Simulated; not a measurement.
**ZrS3: response to biaxial strain in the a-b plane**

The task here is to estimate one member of a computed series from the others.

Program: an electronic-structure code. Level of theory: DFT PBEsol, scalar-relativistic, plane waves, PAW. These are calculated values, not measurements.

2 further runs of the same task are left out: 2 set aside as unsound or not needed.

## The starting structure

The structure is monoclinic, space group P2_1/m (No. 11). The conventional cell has a = 5.080 Å, b = 3.602 Å, c = 9.090 Å, α = 90.00°, β = 97.10°, γ = 90.00°. Zr (site symmetry m) has 8 S at 2.59 to 2.69 Å in its first shell of neighbours. S (site symmetry m) has 1 S at 2.08 Å and 2 Zr at 2.60 Å in its first shell of neighbours. S (site symmetry m) has 4 Zr at 2.59 to 2.69 Å in its first shell of neighbours.

As a file:

```cif
data_structure
_symmetry_space_group_name_H-M 'P 1'
_symmetry_Int_Tables_number 1
_cell_length_a 5.0801
_cell_length_b 3.6016
_cell_length_c 9.0904
_cell_angle_alpha 90.000
_cell_angle_beta 97.097
_cell_angle_gamma 90.000
_cell_volume 165.05
loop_
_atom_site_label
_atom_site_type_symbol
_atom_site_fract_x
_atom_site_fract_y
_atom_site_fract_z
_atom_site_occupancy
Zr1 Zr 0.28368 0.75000 0.65246 1
Zr2 Zr 0.71632 0.25000 0.34754 1
S1 S 0.88257 0.75000 0.17524 1
S2 S 0.11743 0.25000 0.82476 1
S3 S 0.23791 0.25000 0.44546 1
S4 S 0.76209 0.75000 0.55454 1
S5 S 0.52672 0.25000 0.82458 1
S6 S 0.47328 0.75000 0.17542 1
```

It goes back to an entry of the Materials Project, which need not be the stable form.

It is the result of an earlier relaxation at this level (volume 20.63 Å³/atom; gap on the mesh: 0.93 eV).

The first run:

input.yaml reads:

```yaml
crystal:
  lattice:
    - [5.0801243282, 0.0, 0.0]
    - [0.0, 3.6016184184, 0.0]
    - [-1.1230393627, 0.0, 9.0207466462]
  atoms:
    - { symbol: Zr, position: [0.2836846047, 0.75, 0.652459578] }
    - { symbol: Zr, position: [0.7163153953, 0.25, 0.347540422] }
    - { symbol: S, position: [0.8825683464, 0.75, 0.1752435366] }
    - { symbol: S, position: [0.1174316536, 0.25, 0.8247564634] }
    - { symbol: S, position: [0.2379080932, 0.25, 0.445456366] }
    - { symbol: S, position: [0.7620919068, 0.75, 0.554543634] }
    - { symbol: S, position: [0.5267160421, 0.25, 0.8245808091] }
    - { symbol: S, position: [0.4732839579, 0.75, 0.1754191909] }
basis:
  ecutwfc: 420
kpoints:
  mp_grid: { grid: [6, 8, 4] }
hamiltonian:
  xc: pbesol
scf:
  occupations: { method: gaussian, width: 0.02 }
output:
  forces: true
  stress: true
  eigenvalues: true
```

The run is started by

```
dft run input.yaml --threads 2 --pin off --max-ram 5120MiB --backend cpu --events-out ev --progress --plain --runs-dir out
```

Among the steps run: Zero strain; Band edges over the zone; At -1.0 %; Band edges over the zone at -1.0 %; The cell strained by +1.0 %; Band edges over the zone at +1.0 %; The cell strained by -2.0 %; The gap over the whole zone at -2.0 %; Strain +2.0 %; Band edges over the zone at +2.0 %.

One table of the session follows, with a row left open; its other results are not shown here.

Lengths are those of the vectors of the cell that was run; stresses in GPa:

| strain (%) | ΔE (meV/atom) | a (Å) | b (Å) | c (Å) |
| --- | --- | --- | --- | --- |
| -2.0 | 7.7 | 4.979 | 3.530 | 9.183 |
| -1.0 | 1.9 | 5.029 | 3.566 | 9.136 |
| +0.0 | 0.0 | 5.080 | 3.602 | 9.090 |
| +1.0 | ? | ? | ? | ? |
| +2.0 | 7.0 | 5.182 | 3.674 | 8.995 |

Q: Estimate the row for strain (%) = +1.0 from the others.

Worked estimate for «ΔE (meV/atom)». A straight line through the neighbours (0.0, 0.0) and (2.0, 7.0) gives 0.0 + (7.0 − 0.0) × (1.0 − 0.0) / (2.0 − 0.0) = 3.5; a parabola fitted to 3 rows on both sides gives 1.7.

The run gave: ΔE (meV/atom): 1.8; a (Å): 5.131; b (Å): 3.638; c (Å): 9.044. In «ΔE (meV/atom)» the line misses by +1.7 and the parabola by -0.1.

ΔE is over the unstrained cell. Stress in GPa, positive in compression, on the Cartesian axes of the input.

To keep in mind: Layers here are held mostly by dispersion, which this level lacks, so their spacing and the stiffness across them are unreliable there.

Cost: 11 timed runs behind this (inputs of 8 atoms) took 12 s to 1.8 min of wall time each (median 30 s), on 2 threads of various Arm Neoverse and Intel Xeon processors. Among them: PBEsol single point, 12 s; PBEsol cell relaxation (5 runs), 30 s to 1.8 min each. Each time covers all that its run computed. The hosts were shared, and the program was a development build.
